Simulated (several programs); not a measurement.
## What each method gives for Ti2FeNiSb2 (R3m)

Ti2FeNiSb2 (R3m) from a database structure, relaxed with r2SCAN in the unnamed code, was computed with several methods. The symmetry is R3m (No. 160, trigonal); conventional cell a = 4.176 Å, c = 20.228 Å, 16.97 Å³ an atom. Ti is surrounded by 3 Fe at 2.55 Å and 1 Ni at 2.62 Å and 6 Sb at 2.88–2.96 Å; Ti is surrounded by 1 Fe at 2.39 Å and 3 Ni at 2.57 Å and 6 Sb at 2.92–3.01 Å; Fe is surrounded by 4 Ti at 2.39–2.55 Å and 4 Sb at 2.52–2.56 Å; Ni is surrounded by 4 Sb at 2.55–2.57 Å and 4 Ti at 2.57–2.62 Å; Sb is surrounded by 1 Fe at 2.56 Å and 3 Ni at 2.57 Å and 6 Ti at 2.96–3.01 Å; Sb is surrounded by 3 Fe at 2.52 Å and 1 Ni at 2.55 Å and 6 Ti at 2.88–2.92 Å. No spin polarisation and no zero-point or thermal motion.

```
Ti Fe Ni Sb
1.0
     2.08802    1.20552    6.74267
    -2.08802    1.20552    6.74267
     0.00000   -2.41104    6.74267
Ti Fe Ni Sb
2 1 1 2
Cartesian
  0.0000 0.0000 12.7084
  0.0000 0.0000 2.4471
  0.0000 0.0000 0.0574
  0.0000 0.0000 10.0917
  0.0000 0.0000 17.7261
  0.0000 0.0000 7.5393
```

Gaps and times are for a single point on this cell; volume and bulk modulus come from each method's own relaxation or energy curve at fixed shape, which is too stiff where a cell has free coordinates or axes. Times are rough, from shared hosts (Arm Neoverse V1; Arm Neoverse V2), and each method has its own mesh and cell size. A double dagger marks a value from a curve with shape and coordinates held. Gaps from k meshes are read at a limited set of points (mesh, symmetry points, PBE's band edges), so each method's own least gap may be somewhat smaller. Minimal bases can be far off for gaps. Times of the plane-wave rungs are withheld (a dash), since they come from other jobs, hosts and meshes; the meshes of hybrids and Hartree-Fock don't converge their gaps to the digits shown. The open d shell was run without spin, which may not be the ground state of these methods, hybrids least of all. d marks a direct gap, i an indirect one (no mark: not told apart), a dash a value that wasn't computed or didn't pass its checks.

```json
{"method": "PBEsol", "kind": "semilocal", "gap (eV)": "–", "own volume (Å³/atom)": "16.66", "bulk modulus (GPa)": "–", "atoms computed": "6", "processor time": "–"}
{"method": "light PBE (260 eV, its own mesh)", "kind": "light plane-wave", "gap (eV)": "0.93 i", "own volume (Å³/atom)": "–", "bulk modulus (GPa)": "–", "atoms computed": "6", "processor time": "5 s"}
{"method": "PBE", "kind": "semilocal", "gap (eV)": "0.96 i", "own volume (Å³/atom)": "17.32", "bulk modulus (GPa)": "136‡", "atoms computed": "6", "processor time": "–"}
{"method": "LDA", "kind": "semilocal", "gap (eV)": "0.95 i", "own volume (Å³/atom)": "16.21", "bulk modulus (GPa)": "–", "atoms computed": "6", "processor time": "–"}
{"method": "r2SCAN", "kind": "semilocal", "gap (eV)": "1.09 i", "own volume (Å³/atom)": "16.97", "bulk modulus (GPa)": "148‡", "atoms computed": "6", "processor time": "–"}
{"method": "PBE/SZV (CP2K)", "kind": "small basis", "gap (eV)": "0.92 d", "own volume (Å³/atom)": "–", "bulk modulus (GPa)": "–", "atoms computed": "6", "processor time": "–"}
{"method": "PBE/DZVP (CP2K)", "kind": "small basis", "gap (eV)": "0.96 i", "own volume (Å³/atom)": "17.53‡", "bulk modulus (GPa)": "136‡", "atoms computed": "6", "processor time": "–"}
{"method": "PBE+SOC", "kind": "semilocal", "gap (eV)": "0.96 i", "own volume (Å³/atom)": "–", "bulk modulus (GPa)": "–", "atoms computed": "6", "processor time": "–"}
{"method": "PBE0", "kind": "hybrid", "gap (eV)": "2.17 i", "own volume (Å³/atom)": "–", "bulk modulus (GPa)": "–", "atoms computed": "6", "processor time": "–"}
{"method": "HSE06", "kind": "hybrid", "gap (eV)": "1.51 i", "own volume (Å³/atom)": "–", "bulk modulus (GPa)": "–", "atoms computed": "6", "processor time": "–"}
{"method": "DDH-PBE0", "kind": "hybrid", "gap (eV)": "1.18 i", "own volume (Å³/atom)": "–", "bulk modulus (GPa)": "–", "atoms computed": "6", "processor time": "–"}
{"method": "Hartree-Fock", "kind": "exact exchange", "gap (eV)": "4.08 i", "own volume (Å³/atom)": "–", "bulk modulus (GPa)": "–", "atoms computed": "6", "processor time": "–"}
```

Volumes against r2SCAN's: PBEsol -1.8 %, PBE +2.1 %, LDA -4.5 %.

Runs without a result: GLLB-SC (GPAW) (single point, out of time).

Only the rows marked +SOC include spin-orbit coupling.
